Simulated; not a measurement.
**Light or heavy electrons for an n-channel?**

Plane-wave DFT, PBEsol, scalar-relativistic PAW potentials, cutoff 420 eV, no spin-orbit coupling; no spin polarisation. Relaxed crystals whose conduction band edge is a single valley at Γ; masses by central differences along the Cartesian axes of the standard setting. A star marks a structure that wasn't matched here to a measured phase, so it may never have been made and needn't be stable; unstarred phases aren't always the most stable ones.

```csv
crystal,gap (eV),gap kind,m_x,m_y,m_z (mₑ)
InGa₂N₃ (Cmc2_1)*,1.00,direct,0.111,0.11,0.106
SiS₂ (I-42d),2.90,indirect,0.595,0.595,0.369
SnO₂ (I4_1/amd)*,1.53,indirect,0.225,0.225,0.201
ZnSe (F-43m),1.24,direct,0.0923,0.0923,0.0923
SnS₂ (I-42d)*,1.74,direct,0.301,0.301,0.3
GaN (P6_3mc),1.88,direct,0.173,0.173,0.156
```

Take a film 3 nm thick, normal along z, current along x, at 300 K. Work out the injection velocity, the density-of-states capacitance and the confinement shift.

For a non-degenerate gas v_T = √(2k_BT/πm_x) = 5.38×10⁶ cm/s ÷ √(m_x/mₑ); one valley with both spins has C_Q = e²√(m_x m_y)/πħ² = 66.9 μF/cm² × √(m_x m_y)/mₑ; hard walls lift the first subband by ħ²π²/(2m_z t²) = 376 meV nm² ÷ (t² m_z/mₑ).
| crystal | v_T (10⁷ cm/s) | C_Q (μF/cm²) | shift (meV) |
| --- | --- | --- | --- |
| InGa₂N₃ (Cmc2_1)* | 1.61 | 7.4 | 394 |
| SiS₂ (I-42d) | 0.70 | 39.8 | 113 |
| SnO₂ (I4_1/amd)* | 1.13 | 15.1 | 208 |
| ZnSe (F-43m) | 1.77 | 6.2 | 453 |
| SnS₂ (I-42d)* | 0.98 | 20.1 | 139 |
| GaN (P6_3mc) | 1.29 | 11.6 | 268 |

With a gate oxide of 1 nm equivalent thickness (3.45 μF/cm²), which gives the most current per gate overdrive in the ballistic limit?

The gate capacitance is the series value C_G = 1/(1/C_ox + 1/C_Q), and the current goes as C_G v_T: ZnSe (F-43m) 1.00, InGa₂N₃ (Cmc2_1)* 0.97, GaN (P6_3mc) 0.88, SnO₂ (I4_1/amd)* 0.81, SnS₂ (I-42d)* 0.74, SiS₂ (I-42d) 0.56 (relative). For an isotropic mass C_G v_T peaks where C_Q = C_ox, at about 0.05 mₑ. This measure doesn't part those within 10 % of the top value: ZnSe (F-43m), InGa₂N₃ (Cmc2_1)*. C_Q is the degenerate value and v_T the non-degenerate one; at high drain bias only forward-going states fill, which halves C_Q, while degeneracy raises the velocity, so values within about 10 % of each other aren't ranked. Scattering and the charge centroid are left out, and so are side valleys, which confinement lifts less and can make the lowest. Where the shift is over a third of the gap (InGa₂N₃ (Cmc2_1)*, ZnSe (F-43m)) the band isn't parabolic that far up, so the true shift is smaller and the mass larger. Semilocal functionals give gaps too small and so, as a rule, masses too light.

Cost: about 22 core-minutes for the runs cited, on Intel Xeon Platinum 8375C (Ice Lake), Intel Xeon Platinum 8259CL (Skylake/Cascade Lake), Arm Neoverse N1 and other processors (shared hosts).